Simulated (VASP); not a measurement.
# LiHF2 (R-3m) in VASP: settings compared

The runs below take LiHF2 through single point, with revPBE, PBE.

Program: VASP 6.6.1. These are calculated values, not measurements. Logs are shortened: lines on timing, memory, paths and dates and some standing lists are left out, and cuts for length are marked.

### 1 Starting point

The structure is trigonal, space group R-3m (No. 166). Conventional cell: a = 2.934 Å, b = 2.934 Å, c = 13.100 Å, α = 90.00°, β = 90.00°, γ = 120.00°. Li (site symmetry -3m) is surrounded by 6 F at 1.99 Å. Around H (site symmetry -3m) lie 2 F at 1.14 Å. F (site symmetry 3m) has 1 H at 1.14 Å as nearest neighbours.

The cell comes from a database or a generator and needn't be the stable form of this composition.

### 2 Single point, revPBE

File INCAR:

```
ALGO = Normal ; EDIFF = 1E-7
ENCUT = 520 ; GGA = RE
ISIF = 2 ; ISMEAR = 0
LASPH = True ; LCHARG = True
LELF = True ; LREAL = False
LVHAR = True ; LWAVE = False
NBANDS = 17 ; NELM = 100
PREC = Accurate ; SIGMA = 0.1
```

File KPOINTS:

```
k-points
0
Gamma
  6 6 6
```

File POSCAR:

```
LiHF2
1.0
    1.4669835874      0.8469633691      4.3666887241
   -1.4669835874      0.8469633691      4.3666887241
    0.0000000000     -1.6939267382      4.3666887241
Li H F
1 1 2
Direct
    0.0000000000      0.0000000000      0.0000000000
    0.5000000000      0.5000000000      0.5000000000
    0.4133018800      0.4133018800      0.4133018800
    0.5866981200      0.5866981200      0.5866981200
```

Potentials or basis: VASP PAW PBE potentials, release 64 (Li_sv, H, F).

On the command line:

```console
$ cat potpaw_PBE.64/Li_sv/POTCAR potpaw_PBE.64/H/POTCAR potpaw_PBE.64/F/POTCAR > POTCAR
$ mpirun -np 1 vasp_std > vasp.out
```

OUTCAR:

```text
EDIFF = 1E-7
   ENCUT = 520
   GGA = RE
   ISIF = 2
   ISMEAR = 0
   LASPH = True
   LREAL = False
   NELM = 100
   PREC = Accurate

 ion  position               nearest neighbor table
   1  0.000  0.000  0.000-   4 1.99   4 1.99   3 1.99   3 1.99   4 1.99   3 1.99
   2  0.500  0.500  0.500-   3 1.14   4 1.14
   3  0.413  0.413  0.413-   2 1.14   1 1.99   1 1.99   1 1.99
   4  0.587  0.587  0.587-   2 1.14   1 1.99   1 1.99   1 1.99

  LATTYP: Found a trigonal (rhomboedric) cell.
 ALAT       =     4.6837333621
 COS(alpha) =     0.8038012759

  Lattice vectors:

 A1 = (   1.4669835874,   0.8469633691,   4.3666887241)
 A2 = (  -1.4669835874,   0.8469633691,   4.3666887241)
 A3 = (   0.0000000000,  -1.6939267382,   4.3666887241)

Analysis of symmetry for initial positions (statically):
=====================================================================
 Subroutine PRICEL returns:
 Original cell was already a primitive cell.

 Routine SETGRP: Setting up the symmetry group for a
 trigonal (rhombohedral) supercell.

 Subroutine GETGRP returns: Found 12 space group operations
 (whereof 12 operations were pure point group operations)
 out of a pool of 12 trial point group operations.

The static configuration has the point symmetry D_3d.

Analysis of symmetry for dynamics (positions and initial velocities):
=====================================================================
 Subroutine PRICEL returns:
 Original cell was already a primitive cell.

 Routine SETGRP: Setting up the symmetry group for a
 trigonal (rhombohedral) supercell.

 Subroutine GETGRP returns: Found 12 space group operations
 (whereof 12 operations were pure point group operations)
 out of a pool of 12 trial point group operations.

The dynamic configuration has the point symmetry D_3d.

 Subroutine INISYM returns: Found 12 space group operations
 (whereof 12 operations are pure point group operations),
 and found     1 'primitive' translations

----------------------------------------------------------------------------------------

                                     Primitive cell

  volume of cell :      32.5532

  direct lattice vectors                    reciprocal lattice vectors
     1.466983587  0.846963369  4.366688724     0.340835442  0.196781434  0.076335492
    -1.466983587  0.846963369  4.366688724    -0.340835442  0.196781434  0.076335492
[... 89 lines left out ...]
   EDIFF  = 0.1E-06   stopping-criterion for ELM
   LREAL  =      F    real-space projection
   EDIFFG = 0.1E-05   stopping-criterion for IOM
   NSW    =      0    number of steps for IOM
   IBRION =     -1    ionic relax: 0-MD 1-quasi-New 2-CG
   NFREE  =      0    steps in history (QN), initial steepest desc. (CG)
   ISIF   =      2    stress and relaxation
   ISYM   =      2    0-nonsym 1-usesym 2-fastsym
   POTIM  = 0.5000    time-step for ionic-motion
   TEBEG  =    0.0;   TEEND  =   0.0 temperature during run
   PSTRESS=    0.0 pullay stress
   NELECT =      18.0000    total number of electrons
   NUPDOWN=      -1.0000    fix difference up-down
   EMIN   =  10.00;   EMAX   =-10.00  energy-range for DOS
   EFERMI =   0.00;   METHOD = LEGACY
   ISMEAR =     0;   SIGMA  =   0.10  broadening in eV -4-tet -1-fermi 0-gaus
   EFERMI_NEDOS =   21; number of points for ismear=-14 and -15
   IALGO  =     38    algorithm
   IMIX   =      4    mixing-type and parameters
     AMIX     =   0.40;   BMIX     =  1.00
     AMIX_MAG =   1.60;   BMIX_MAG =  1.00
  volume/ion in A,a.u.               =       8.14        54.92
  Fermi-wavevector in a.u.,A,eV,Ry     =   1.343697  2.539218 24.565598  1.805520
  Thomas-Fermi vector in A             =   2.471750
   LORBIT       =      0    0 simple, 1 ext, 2 COOP (PROOUT), +10 PAW based schemes
   GGA     = RE    functional components
   LHFCALC =     F    Hartree Fock is set to
   AEXX    =    0.0000 exact exchange contribution
   IVDW    =     0    specifies the selected vdW correction
   LEPSILON=     F    determine dielectric tensor
   LRPA    =     F    only Hartree local field effects (RPA)
 non-spin polarized calculation
 Gauss-broadening in eV      SIGMA  =   0.10
  energy-cutoff  :      520.00
  volume of cell :       32.55
 maximum number of plane-waves:       904
   NGX = 17   NGY = 17   NGZ = 17

 number of electron      17.9999999 magnetization

 Free energy of the ion-electron system (eV)
  ---------------------------------------------------
  ext. energy  EPLUGINS =         0.00000000
  ---------------------------------------------------
  free energy    TOTEN  =       -17.48763457 eV

  energy without entropy =      -17.48763457  energy(sigma->0) =      -17.48763457

 E-fermi :  -1.8770     XC(G=0):  -8.8653

 val. band max:       -2.4685489360   @ k =   0.5000   0.5000   0.5000
 cond. band min:       6.2550523793   @ k =   0.0000   0.0000   0.0000
 fundamental gap:      8.7236013154
 Fermi energy:        -1.8769544483

 k-point     1 :       0.0000    0.0000    0.0000
  band No.  band energies     occupation
      1     -43.2031      2.00000
      2     -23.6826      2.00000
      3     -22.2147      2.00000
      4      -8.2383      2.00000
      5      -2.8704      2.00000
      6      -2.8704      2.00000
[... 457 lines left out ...]
      4      -7.2714      2.00000
      5      -4.7073      2.00000
      6      -4.1390      2.00000
[... 9 lines left out ...]
     16      17.8237      0.00000
     17      20.6882      0.00000

 [... further k-points ...]

------------------------ aborting loop because EDIFF is reached ----------------------------------------

  FORCE on cell =-STRESS in cart. coord.  units (eV):
  Direction    XX          YY          ZZ          XY          YZ          ZX
  --------------------------------------------------------------------------------------
  -------------------------------------------------------------------------------------
  Total        1.3763315      1.3763315      1.7388972      0.0000000     -0.0000000      0.0000000
  in kB       67.7392311     67.7392311     85.5837140      0.0000000     -0.0000000      0.0000000
  external PRESSURE =      73.6873921 kB  Pullay stress =       0.0000000 kB

 VOLUME and BASIS-vectors are now :
 -----------------------------------------------------------------------------
  energy-cutoff  :      520.00
  volume of cell :       32.55
      direct lattice vectors                 reciprocal lattice vectors
     1.466983587  0.846963369  4.366688724     0.340835442  0.196781434  0.076335492
    -1.466983587  0.846963369  4.366688724    -0.340835442  0.196781434  0.076335492
     0.000000000 -1.693926738  4.366688724     0.000000000 -0.393562869  0.076335492

 POSITION                                       TOTAL-FORCE (eV/Angst)
 -----------------------------------------------------------------------------------
      0.00000      0.00000      0.00000         0.000000      0.000000      0.000000
      0.00000      0.00000      6.55003        -0.000000      0.000000      0.000000
      0.00000      0.00000      5.41428         0.000000     -0.000000     -0.023463
      0.00000      0.00000      7.68578         0.000000     -0.000000      0.023463
 -----------------------------------------------------------------------------------
    total drift:                                0.000000     -0.000000      0.000000

  FREE ENERGIE OF THE ION-ELECTRON SYSTEM (eV)
  ---------------------------------------------------
  free  energy   TOTEN  =       -17.4876345711 eV

  energy  without entropy=      -17.4876345711  energy(sigma->0) =      -17.48763457
```

OSZICAR:

```text
N       E                     dE             d eps       ncg     rms          rms(c)
DAV:   1     0.848471038949E+02    0.84847E+02   -0.96491E+03  1088   0.106E+03
DAV:   2    -0.147491486615E+02   -0.99596E+02   -0.97283E+02  1394   0.254E+02
DAV:   3    -0.185120177355E+02   -0.37629E+01   -0.37426E+01  1378   0.449E+01
DAV:   4    -0.186141665490E+02   -0.10215E+00   -0.10208E+00  1283   0.782E+00
DAV:   5    -0.186168011430E+02   -0.26346E-02   -0.26345E-02  1297   0.109E+00    0.663E+00
DAV:   6    -0.174727933987E+02    0.11440E+01   -0.23624E+00  1127   0.137E+01    0.210E+00
DAV:   7    -0.174647775350E+02    0.80159E-02   -0.11269E-01  1389   0.289E+00    0.135E+00
DAV:   8    -0.174844967157E+02   -0.19719E-01   -0.49324E-02  1146   0.226E+00    0.171E-01
DAV:   9    -0.174867277803E+02   -0.22311E-02   -0.55596E-03  1212   0.603E-01    0.887E-02
DAV:  10    -0.174874969139E+02   -0.76913E-03   -0.56730E-04  1142   0.228E-01    0.259E-02
DAV:  11    -0.174876153462E+02   -0.11843E-03   -0.13715E-04  1167   0.973E-02    0.177E-02
DAV:  12    -0.174876342701E+02   -0.18924E-04   -0.35784E-05  1153   0.475E-02    0.605E-03
DAV:  13    -0.174876343132E+02   -0.43033E-07   -0.13769E-06  1461   0.115E-02    0.137E-03
DAV:  14    -0.174876345636E+02   -0.25046E-06   -0.34665E-07  1133   0.512E-03    0.297E-04
DAV:  15    -0.174876345711E+02   -0.74665E-08   -0.10199E-08   928   0.984E-04
   1 F= -.17487635E+02 E0= -.17487635E+02  d E =-.395718E-18
```

Wall time 27 s (1 thread of Intel Xeon Platinum 8375C at 2.90GHz (Ice Lake), shared host); peak memory 0.19 GiB.

What came out:

```
Free energy            : -17.4876 eV
Largest force          : 0.023 eV/Å
Band gap on the k mesh : 8.72 eV, indirect (least direct gap 8.92 eV)
```

Forces on the atoms (eV/Å):
```
Li   0.000  0.000  0.000
H    0.000  0.000  0.000
F    0.000  0.000 -0.023
F    0.000  0.000  0.023
```

Levels at points of the mesh, in eV from the valence-band top:
```tsv
k point	band 7	band 8	band 9	band 10	band 11	band 12
(0.00, 0.00, 0.00)	-0.27	-0.20	-0.20	8.72	13.51	17.52
(0.50, 0.00, 0.00)	-0.73	-0.62	-0.51	12.12	14.42	16.93
(0.50, 0.50, 0.00)	-1.16	-1.04	-0.15	14.27	14.60	14.67
(0.50, 0.50, 0.50)	-0.59	0.00	0.00	9.73	12.81	16.18
```

Caveat: the cutoff is under 1.25 times the usual one of these potentials, so pressure, stress and relaxed cells hold a basis-set (Pulay) error; the PAW data sets were made with another functional, which shifts forces and pressure a little. revPBE gaps usually lie below the measured ones, often by a third to a half.

### 3 Single point, PBE

File INCAR:

```
ALGO = Normal ; EDIFF = 1E-6
ENCUT = 520 ; GGA = PE
ISIF = 2 ; ISMEAR = 0
LASPH = T ; LCHARG = T
LELF = T ; LREAL = F
LVHAR = T ; LWAVE = F
NBANDS = 17 ; NELM = 80
PREC = Accurate ; SIGMA = 0.1
```

File KPOINTS:

```
k-points
0
Gamma
  4 6 3
```

POSCAR is that of step 2.

Potentials or basis: VASP PAW PBE potentials, release 64 (Li_sv, H, F).

On the command line:

```console
$ cat potpaw_PBE.64/Li_sv/POTCAR potpaw_PBE.64/H/POTCAR potpaw_PBE.64/F/POTCAR > POTCAR
$ mpirun -np 1 vasp_std > vasp.out
```

It took 29 s on 1 thread of Intel Xeon Platinum 8375C at 2.90GHz (Ice Lake), shared host; peak memory 0.19 GiB.

Results (log left out):

- Free energy: -18.1868 eV
- Largest force: 0.118 eV/Å
- Band gap on the k mesh: 8.45 eV, indirect (least direct gap 8.64 eV)

Forces in eV/Å, atoms in the order of the input:
```
Li   0.000  0.000  0.000
H    0.000  0.000  0.000
F    0.000  0.000 -0.118
F    0.000  0.000  0.118
```

Levels at points of the mesh, in eV from the valence-band top:
```csv
k point,band 7,band 8,band 9,band 10,band 11,band 12
"(0.00, 0.00, 0.00)",-0.26,-0.19,-0.19,8.45,13.22,17.27
"(0.50, 0.00, 0.00)",-0.73,-0.61,-0.50,11.89,14.08,16.62
"(0.50, 0.50, 0.00)",-1.16,-1.05,-0.13,13.94,14.39,14.41
```

Caveat: the k mesh is coarse (spacing up to 0.84 Å⁻¹), so the values aren't converged; the cutoff is under 1.25 times the usual one of these potentials, so pressure, stress and relaxed cells hold a basis-set (Pulay) error; an odd mesh through Γ misses points on the zone boundary, where band edges often lie.
